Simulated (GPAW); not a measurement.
# AlAs (P6_3mc) in GPAW: a series of runs

The runs below take AlAs through band structure, equation of state, with LDA, PBE.

Everything below comes from runs of GPAW 26.7.0. Logs are shortened: lines on timing, memory, paths and dates and some standing lists are left out, and cuts for length are marked. The log counts tension as positive stress, the text compression.

### 1 The crystal as given

The structure is hexagonal, space group P6_3mc (No. 186). The conventional cell has a = 4.002 Å, b = 4.002 Å, c = 6.578 Å, α = 90.00°, β = 90.00°, γ = 120.00°. As (site symmetry 3m) is surrounded by 4 Al at 2.45 to 2.46 Å. Around Al (site symmetry 3m) lie 4 As at 2.45 to 2.46 Å.

Measurements of this composition are mostly on another form, of space group No. 216.

### 2 Band structure, LDA

Contents of run.py:

```python
from ase import Atoms
from ase.dft.bandgap import bandgap
from ase.io import write
from ase.units import GPa
from gpaw import GPAW, PW

atoms = Atoms(['As', 'As', 'Al', 'Al'],
              cell=[[4.002394052, 0.0, 0.0],
                    [-2.001197026, 3.466174925, 0.0],
                    [0.0, 0.0, 6.577805]],
              scaled_positions=[[0.6666666667, 0.3333333333, 0.875317],
                                [0.3333333333, 0.6666666667, 0.375317],
                                [0.6666666667, 0.3333333333, 0.500683],
                                [0.3333333333, 0.6666666667, 0.000683]],
              pbc=True)

calc = GPAW(mode=PW(600),
            xc='LDA',
            kpts={'size': (6, 6, 4), 'gamma': True},
            occupations={'name': 'fermi-dirac', 'width': 0.05},
            nbands=18,
            convergence={'density': 1e-05, 'energy': 1e-05},
            maxiter=150,
            txt='gpaw.txt')
atoms.calc = calc
energy = atoms.get_potential_energy()
forces = atoms.get_forces()
stress = atoms.get_stress()
calc.write('gs.gpw')
write('result.traj', atoms)
print(f'Energy: {energy:.6f} eV')
print('Forces (eV/A):')
print(forces.round(4))
print('Stress (GPa):', (stress / GPa).round(3))
print('Fermi level:', round(calc.get_fermi_level(), 4), 'eV')
print(f'Gap: {bandgap(calc)[0]:.4f} eV, direct: {bandgap(calc, direct=True)[0]:.4f} eV')

path = atoms.cell.bandpath('GMKGALHA,LM,KH', npoints=60, eps=1e-4)
bs_calc = calc.fixed_density(kpts=path, symmetry='off', nbands=34,
                             convergence={'bands': 'CBM+6.0', 'eigenstates': 1e-6}, txt='bands.txt')
bs = bs_calc.band_structure()
bs.write('bs.json')
print(f'Gap on the path: {bandgap(bs_calc)[0]:.4f} eV')
```

Potentials or basis: the program's PAW data sets (release 1.2.1) made for this functional, pw.

On the command line:

```
> OMP_NUM_THREADS=1 python run.py
```

gpaw.txt:

```text
__  _  _
 | _ |_)|_||  |
 |__||  | ||/\| - 26.7.0

Input parameters:
  mode=PW(ecut=600.0),
  convergence={'density': 1e-05, 'energy': 1e-05},
  kpts=MonkhorstPack(size=(6, 6, 4), gamma=True),
  maxiter=150,
  nbands=18,
  occupations=Occupations(name='fermi-dirac', width=0.05),
  xc=XC(name='LDA')

Diagonalizing LCAO Hamiltonian
Converting LCAO to pw mode

            As

            Al
        As

        Al

Atoms  # Å, Bohr magnetons
|   | symbol |         x |        y |        z |    initial magnetic moments |
|---|--------|-----------|----------|----------|-----------------------------|
| 0 |     As |  2.001197 | 1.155392 | 5.757665 | ( 0.0000,  0.0000,  0.0000) |
| 1 |     As | -0.000000 | 2.310783 | 2.468762 | ( 0.0000,  0.0000,  0.0000) |
| 2 |     Al |  2.001197 | 1.155392 | 3.293395 | ( 0.0000,  0.0000,  0.0000) |
| 3 |     Al | -0.000000 | 2.310783 | 0.004493 | ( 0.0000,  0.0000,  0.0000) |

Unit cell  # Å
| periodic |         x |        y |        z |  lengths |     angles |
|----------|-----------|----------|----------|----------|------------|
|      yes |  4.002394 | 0.000000 | 0.000000 | 4.002394 |  90.000000 |
|      yes | -2.001197 | 3.466175 | 0.000000 | 4.002394 |  90.000000 |
|      yes |  0.000000 | 0.000000 | 6.577805 | 6.577805 | 120.000000 |

Number of symmetries: 6
Symmetry operations  # r_c * U_cc + t_c -> r_c
|   | kind |            matrix            |
|---|------|------------------------------|
| 0 |  σ   |  1, 1, 0,  0,-1, 0,  0, 0, 1 |
| 1 |  E   |  1, 0, 0,  0, 1, 0,  0, 0, 1 |
| 2 |  C3  |  0, 1, 0, -1,-1, 0,  0, 0, 1 |
| 3 |  σ   |  0,-1, 0, -1, 0, 0,  0, 0, 1 |
| 4 |  σ   | -1, 0, 0,  1, 1, 0,  0, 0, 1 |
| 5 |  C3  | -1,-1, 0,  1, 0, 0,  0, 0, 1 |

BZ-sampling:
  Number of BZ points: 144
  Number of IBZ points: 24

  Monkhorst-Pack size: [6, 6, 4]
  Monkhorst-Pack shift: [0.08333333333333333, 0.08333333333333333, 0.125]

K-points  # in reciprocal-cell coordinates
|     |                                coordinates |     weight |
|-----|--------------------------------------------|------------|
|   0 | (  0.00000000,   0.00000000,   0.00000000) | 0.00694444 |
|   1 | (  0.00000000,   0.00000000,   0.25000000) | 0.01388889 |
|   2 | (  0.00000000,   0.00000000,   0.50000000) | 0.00694444 |
|   3 | (  0.16666667,   0.00000000,  -0.25000000) | 0.04166667 |
|   4 | (  0.16666667,   0.00000000,   0.00000000) | 0.04166667 |
|   5 | (  0.16666667,   0.00000000,   0.25000000) | 0.04166667 |
|   6 | (  0.16666667,   0.00000000,   0.50000000) | 0.04166667 |
|   7 | (  0.33333333,  -0.16666667,   0.00000000) | 0.04166667 |
|   8 | (  0.33333333,  -0.16666667,   0.25000000) | 0.08333333 |
|   9 | (  0.33333333,  -0.16666667,   0.50000000) | 0.04166667 |
| ... |                                            |            |
|  23 | (  0.50000000,   0.50000000,   0.50000000) | 0.02083333 |

Plane wave coefficients: 3068
Cutoff: 600.0 eV

Spin-components: 1 (collinear spins)
Bands:           18
Projectors:      20
Spin-degeneracy: 2
Datatype:        complex128

Parallelization:
  kpt:    1
  domain: 1
  band:   1

Density:
  Valence electrons: 16.0
  Components: 1
  Grid points: [24 24 40]
  Charge: 0.0  # |e|

Potential:
  Grid points: [24 24 40]

species:
  As:
    name:    Arsenic
    Z:       33.0
    valence: 5
    core:    28
    charge:  0.0  # [|e|]
    compensation charges:
      type: gauss
      rc: 0.33  # [Å]
      lmax: 2
    cutoffs:
      filter: 1.87  # [Å]
      core: 2.96  # [Å]
    projectors
    | kind |    occ | energy [eV] | rcut [Å] |
    |------|--------|-------------|----------|
    |   4s |  2.000 |     -14.691 |    1.058 |
    |   4p |  3.000 |      -5.342 |    1.058 |
    |    s |        |      12.520 |    1.058 |
    |    p |        |      21.869 |    1.058 |
    |    d |        |       0.000 |    1.058 |

    Using partial waves for As as LCAO basis

  Al:
    name:    Aluminium
    Z:       13.0
    valence: 3
    core:    10
    charge:  0.0  # [|e|]
    compensation charges:
      type: gauss
      rc: 0.34  # [Å]
      lmax: 2
    cutoffs:
      filter: 1.91  # [Å]
      core: 2.36  # [Å]
    projectors
    | kind |    occ | energy [eV] | rcut [Å] |
    |------|--------|-------------|----------|
    |   3s |  2.000 |      -7.830 |    1.085 |
    |   3p |  1.000 |      -2.783 |    1.085 |
    |    s |        |      19.382 |    1.085 |
    |    p |        |      24.428 |    1.085 |
    |    d |        |       0.000 |    1.085 |

    Using partial waves for Al as LCAO basis

Reference energy: -135996.658262  # eV

eigensolver:
  PPCG
  Converge bands: occupied
  niter=2

density mixing:
  MSR1-Mixer
  Pratt-step length: 0.05
  Maximum mixing coefficient: 0.75
  Old densities: 10
  SVD Regularization: 0.005
  Good broyden scale: 1.0
  Trust region scale: 1.0
  Backstep threshold: 4.0
  History deletion threshold: 6.0
  Fourier metric: weight=20.0, sigma=0.015

occupation numbers:
  Fermi-Dirac:
    width: 0.0500  # eV

poisson solver:
  ecut: 4800.0  # eV

xc functional:
  name: None

convergence criteria:
- Maximum integral of absolute [dens]ity change: 1e-05 electrons / valence electron
- Maximum [total energy] change in last 3 cyles: 1e-05 eV / valence electron
- Maximum integral of absolute [eigenst]ate change: 4e-08 eV^2 / valence electron
maximum number of iterations: 150

SCF iterations
|iter     | |      energy | eigst |  dens |
|---------|-|-------------|-------|-------|
|iter:   1| |  -21.393057 | -0.41 |       |
|iter:   2| |  -21.324799 | -2.56 | -0.82 |
|iter:   3| |  -20.980031 | -1.98 | -0.85 |
|iter:   4| |  -20.973943 | -3.54 | -1.49 |
|iter:   5| |  -20.973497 | -4.57 | -2.04 |
|iter:   6| |  -20.973487 | -5.91 | -2.80 |
|iter:   7| |  -20.973487c| -7.01 | -3.59 |
|iter:   8| |  -20.973486c| -7.84c| -3.83 |
|iter:   9| |  -20.973486c| -7.87c| -4.25 |
|iter:  10| |  -20.973486c| -9.12c| -5.57c|

Converged in 10 steps
Energy contributions relative to reference atoms: (reference = -135996.658262)

Energy contributions:
  Kinetic:          37.779538
  Coulomb:         -33.801477
  Zero:             -0.015523
  External:          0.000000
  Xc:              -24.936025
  Entropy:          -0.000000
  Spinorbit:         0.000000
  ----------------------------
  Free energy:     -20.973486
  Extrapolated:    -20.973486

dipole moment: (-0.000005, -0.000010, -7.457307)  # |e|*Ang

Fermi level: 4.921
Eigenvalues  # (at kpt = [0.000, 0.000, 0.000])
| band index |      eig [eV] | occ [0-2] |
|------------|---------------|-----------|
|          0 |        -7.867 |     2.000 |
|          1 |        -6.473 |     2.000 |
|          2 |        -1.564 |     2.000 |
|          3 |         3.145 |     2.000 |
|          4 |         3.145 |     2.000 |
|          5 |         3.990 |     2.000 |
[... 8 lines left out ...]
|         14 |         9.675 |     0.000 |
|         15 |        11.368 |     0.000 |
|        ... |               |           |
|         17 |        12.144 |     0.000 |

Gap: 1.645 eV
Transition (v -> c):
  (s=0, k=0, n=7, [0.00, 0.00, 0.00]) -> (s=0, k=21, n=8, [0.50, 0.50, 0.00])
Direct/indirect transitions are different
Direct gap: 1.663 eV
Transition at: (s=0, k=0, n=7, [0.00, 0.00, 0.00])

Forces  # eV/Ang
|        x |       y |        z |
|----------|---------|----------|
| -0.00000 | 0.00000 | -0.00307 |  # As   0
|  0.00000 | 0.00000 | -0.00308 |  # As   1
| -0.00000 | 0.00000 |  0.00306 |  # Al   2
|  0.00000 | 0.00000 |  0.00307 |  # Al   3

Stress tensor  # eV/Ang^3
|         x |        y |         z |
|-----------|----------|-----------|
|  0.008454 | 0.000000 | -0.000000 |
|  0.000000 | 0.008454 |  0.000000 |
| -0.000000 | 0.000000 |  0.009216 |

# Writing to gs.gpw (mode='')
```

Run time: 75 s. Hardware: 1 thread of Arm Neoverse V1, shared host; peak memory 0.36 GiB.

What came out:

```yaml
Free_energy: -20.9735 eV
Pressure: -1.4 GPa
Largest_force: 0.003 eV/Å
Band_gap_on_the_k_mesh: 1.65 eV, indirect (least direct gap 1.66 eV)
Band_gap_along_the_path: 1.60 eV, indirect (least direct gap 1.66 eV)
```

Forces in eV/Å, atoms in the order of the input:
```
As   0.000  0.000 -0.003
As   0.000  0.000 -0.003
Al   0.000  0.000  0.003
Al   0.000  0.000  0.003
```

Levels at the corners of the path, in eV from the valence-band top:
| point | band 5 | band 6 | band 7 | band 8 | band 9 | band 10 | band 11 | band 12 |
| --- | --- | --- | --- | --- | --- | --- | --- | --- |
| Γ | -0.97 | -0.12 | 0.00 | 0.00 | 1.66 | 1.83 | 3.94 | 3.94 |
| M | -3.57 | -2.24 | -2.08 | -0.91 | 1.65 | 2.94 | 3.71 | 4.56 |
| K | -4.09 | -2.65 | -2.65 | -2.48 | 2.09 | 5.77 | 5.77 | 6.15 |
| Γ | -0.97 | -0.12 | 0.00 | 0.00 | 1.66 | 1.83 | 3.94 | 3.94 |
| A | -0.54 | -0.54 | -0.54 | -0.54 | 2.43 | 2.43 | 4.52 | 4.52 |
| L | -1.76 | -1.76 | -1.69 | -1.69 | 1.83 | 1.83 | 3.06 | 3.06 |
| H | -3.46 | -3.46 | -1.31 | -1.31 | 2.62 | 2.62 | 4.51 | 4.51 |
| A | -0.54 | -0.54 | -0.54 | -0.54 | 2.43 | 2.43 | 4.52 | 4.52 |
| L | -1.76 | -1.76 | -1.69 | -1.69 | 1.83 | 1.83 | 3.06 | 3.06 |
| M | -3.57 | -2.24 | -2.08 | -0.91 | 1.65 | 2.94 | 3.71 | 4.56 |
| K | -4.09 | -2.65 | -2.65 | -2.48 | 2.09 | 5.77 | 5.77 | 6.15 |
| H | -3.46 | -3.46 | -1.31 | -1.31 | 2.62 | 2.62 | 4.51 | 4.51 |

### 3 Equation of state, LDA

Contents of run.py:

```python
from ase import Atoms
from ase.eos import EquationOfState
from ase.io import Trajectory
from ase.units import GPa
from gpaw import GPAW, PW

atoms = Atoms(['As', 'As', 'Al', 'Al'],
              cell=[[4.002394052, 0.0, 0.0],
                    [-2.001197026, 3.466174925, 0.0],
                    [0.0, 0.0, 6.577805]],
              scaled_positions=[[0.6666666667, 0.3333333333, 0.875317],
                                [0.3333333333, 0.6666666667, 0.375317],
                                [0.6666666667, 0.3333333333, 0.500683],
                                [0.3333333333, 0.6666666667, 0.000683]],
              pbc=True)

traj = Trajectory('eos.traj', 'w')
volumes, energies = [], []
for x in [0.94, 0.96, 0.98, 1.0, 1.02, 1.04, 1.06]:
    a = atoms.copy()
    a.set_cell(atoms.cell * x**(1 / 3), scale_atoms=True)
    calc = GPAW(mode=PW(600),
                xc='LDA',
                kpts={'size': (6, 6, 4), 'gamma': True},
                occupations={'name': 'fermi-dirac', 'width': 0.05},
                nbands=18,
                convergence={'density': 1e-05, 'energy': 1e-05},
                maxiter=150,
                txt=f'eos-{x:.2f}.txt')
    a.calc = calc
    energies.append(a.get_potential_energy(force_consistent=True))
    volumes.append(a.get_volume())
    p = -a.get_stress()[:3].mean() / GPa
    calc.write(f'eos-{x:.2f}.gpw')
    traj.write(a)
    print(f'{x:.2f} {volumes[-1]:10.4f} A^3 {energies[-1]:14.6f} eV {p:9.3f} GPa', flush=True)

v0, e0, B = EquationOfState(volumes, energies, eos='birchmurnaghan').fit()
print(f'V0 = {v0:.4f} A^3, E0 = {e0:.6f} eV, B0 = {B / GPa:.2f} GPa')
```

Potentials or basis: the program's PAW data sets (release 1.2.1) made for this functional, pw.

On the command line:

```
> OMP_NUM_THREADS=1 python run.py
```

Run time: 2.6 min. Hardware: 1 thread of Arm Neoverse V1, shared host; peak memory 0.33 GiB.

The run converged. Its results:

```
Equilibrium volume                        : 22.38 Å³/atom
Bulk modulus at fixed shape and positions : 76 GPa
Pressure derivative of the bulk modulus   : 4.3
```

Energy against volume, from the lowest point:
```
volume (Å³/atom)  energy (meV/atom)
          21.445              10.03
          21.901               2.55
          22.357               0.00
          22.813               1.90
          23.270               7.78
          23.726              17.23
          24.182              29.89
```

Caveat: the cell was scaled at fixed shape and fractional positions, which overstates the stiffness of a crystal with free parameters, most of all of layers and chains.

### 4 Band structure, PBE

Contents of run.py:

```python
from ase import Atoms
from ase.dft.bandgap import bandgap
from ase.io import write
from ase.units import GPa
from gpaw import GPAW, PW

atoms = Atoms(['As', 'As', 'Al', 'Al'],
              cell=[[4.002394052, 0.0, 0.0],
                    [-2.001197026, 3.466174925, 0.0],
                    [0.0, 0.0, 6.577805]],
              scaled_positions=[[0.6666666667, 0.3333333333, 0.875317],
                                [0.3333333333, 0.6666666667, 0.375317],
                                [0.6666666667, 0.3333333333, 0.500683],
                                [0.3333333333, 0.6666666667, 0.000683]],
              pbc=True)

calc = GPAW(mode=PW(600),
            xc='PBE',
            kpts={'size': (6, 6, 4), 'gamma': True},
            occupations={'name': 'fermi-dirac', 'width': 0.05},
            nbands=18,
            convergence={'density': 1e-05, 'energy': 1e-05},
            maxiter=150,
            txt='gpaw.txt')
atoms.calc = calc
energy = atoms.get_potential_energy()
forces = atoms.get_forces()
stress = atoms.get_stress()
calc.write('gs.gpw')
write('result.traj', atoms)
print(f'Energy: {energy:.6f} eV')
print('Forces (eV/A):')
print(forces.round(4))
print('Stress (GPa):', (stress / GPa).round(3))
print('Fermi level:', round(calc.get_fermi_level(), 4), 'eV')
print(f'Gap: {bandgap(calc)[0]:.4f} eV, direct: {bandgap(calc, direct=True)[0]:.4f} eV')

path = atoms.cell.bandpath('GMKGALHA,LM,KH', npoints=60, eps=1e-4)
bs_calc = calc.fixed_density(kpts=path, symmetry='off', nbands=34,
                             convergence={'bands': 'CBM+6.0', 'eigenstates': 1e-6}, txt='bands.txt')
bs = bs_calc.band_structure()
bs.write('bs.json')
print(f'Gap on the path: {bandgap(bs_calc)[0]:.4f} eV')
```

Potentials or basis: GPAW PAW data sets (gpaw-data 1.2.1), pw.

On the command line:

```
> OMP_NUM_THREADS=1 python run.py
```

It took 76 s on 1 thread of Arm Neoverse V1, shared host; peak memory 0.36 GiB.

It converged, with:

```
Free energy             : -18.6802 eV
Pressure                : 2.4 GPa
Largest force           : 0.010 eV/Å
Band gap on the k mesh  : 1.74 eV, indirect (least direct gap 1.78 eV)
Band gap along the path : 1.71 eV, indirect (least direct gap 1.78 eV)
```

Forces on the atoms (eV/Å):
```
As   0.000  0.000 -0.010
As   0.000  0.000 -0.010
Al   0.000  0.000  0.010
Al   0.000  0.000  0.010
```

Stress tensor (GPa, compression positive):
```
2.47 0.00 0.00
0.00 2.47 0.00
0.00 0.00 2.34
```

Levels at the corners of the path, in eV from the valence-band top:
```tsv
point	band 5	band 6	band 7	band 8	band 9	band 10	band 11	band 12
Γ	-0.97	-0.12	0.00	0.00	1.78	2.03	3.97	3.97
M	-3.55	-2.25	-2.07	-0.91	1.74	3.03	3.80	4.59
K	-4.07	-2.64	-2.64	-2.47	2.18	5.85	5.85	6.25
Γ	-0.97	-0.12	0.00	0.00	1.78	2.03	3.97	3.97
A	-0.54	-0.54	-0.54	-0.54	2.55	2.55	4.56	4.56
L	-1.75	-1.75	-1.69	-1.69	1.94	1.94	3.11	3.11
H	-3.44	-3.44	-1.32	-1.32	2.70	2.70	4.60	4.60
A	-0.54	-0.54	-0.54	-0.54	2.55	2.55	4.56	4.56
L	-1.75	-1.75	-1.69	-1.69	1.94	1.94	3.11	3.11
M	-3.55	-2.25	-2.07	-0.91	1.74	3.03	3.80	4.59
K	-4.07	-2.64	-2.64	-2.47	2.18	5.85	5.85	6.25
H	-3.44	-3.44	-1.32	-1.32	2.70	2.70	4.60	4.60
```

### 5 The runs side by side

```tsv
task	level	potentials or basis	band path	band points	gap on the mesh (eV)	pressure (GPa)
band structure	LDA	the program's PAW data sets (release 1.2.1) made for this functional, pw	GMKGALHA,LM,KH	60	1.65	-1.4
equation of state	LDA	the program's PAW data sets (release 1.2.1) made for this functional, pw	-	-	-	-
band structure	PBE	GPAW PAW data sets (gpaw-data 1.2.1), pw	GMKGALHA,LM,KH	60	1.74	2.4
```

Alike in all rows: no spin polarisation; cell as given; k mesh 6 × 6 × 4; cutoff (eV) 600; smearing fermi-dirac 0.05 eV.

Caveats: the cell was scaled at fixed shape and fractional positions, which overstates the stiffness of a crystal with free parameters, most of all of layers and chains (some runs).

Total energies depend on the potentials used, so only differences within one code and one set of settings carry meaning.
